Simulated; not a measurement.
Runs of the program on NiPt. Symmetry: R-3m, No. 166, trigonal system. Conventional cell: a = 2.707 Å, b = 2.707 Å, c = 12.689 Å, α = 90.00°, β = 90.00°, γ = 120.00°. Pt (site symmetry -3m) is surrounded by 6 Ni at 2.63 Å and 6 Pt at 2.71 Å. Ni (site symmetry -3m) has 6 Pt at 2.63 Å and 6 Ni at 2.71 Å as nearest neighbours. The cell comes from a database or a generator and needn't be the stable form of this composition.

| spin | fixed moment (μB) | k mesh | pressure (GPa) | moment (μB) |
| --- | --- | --- | --- | --- |
| collinear, ferromagnetic start | 0.2 | 10 × 10 × 10 | 1.5 | 0.20 |
| off | - | 11 × 11 × 11 | 1.1 | - |
| collinear, ferromagnetic start | 1.2 | 10 × 10 × 10 | (a) | 1.20 |
| collinear, ferromagnetic start | 1.5 | 10 × 10 × 10 | (b) | 1.50 |
| collinear, ferromagnetic start | 0.8 | 10 × 10 × 10 | 2.4 | 0.80 |

Alike in all rows: task single point; level PBE; potentials or basis built-in PAW; cell as given; cutoff (eV) 420; smearing fermi-dirac 0.05 eV.

Problem. Estimate the missing entries.

Solution. (a) 3.2; (b) 4.3.

Caveats: the total moment is fixed, so each spin has its own Fermi level (some runs); the thresholds are loose for stress (some runs).

Run times: 5 timed runs behind this (PBE single point; inputs of 2 atoms) took 2 to 7.2 s of wall time each (median 6.1 s), on 2 threads of Arm Neoverse V2. Launch command: `dft run input.yaml --threads 2 --pin off --max-ram 5632MiB --backend cpu --events-out ev --progress --plain --runs-dir out`. The hosts were shared, and the program was a development build.
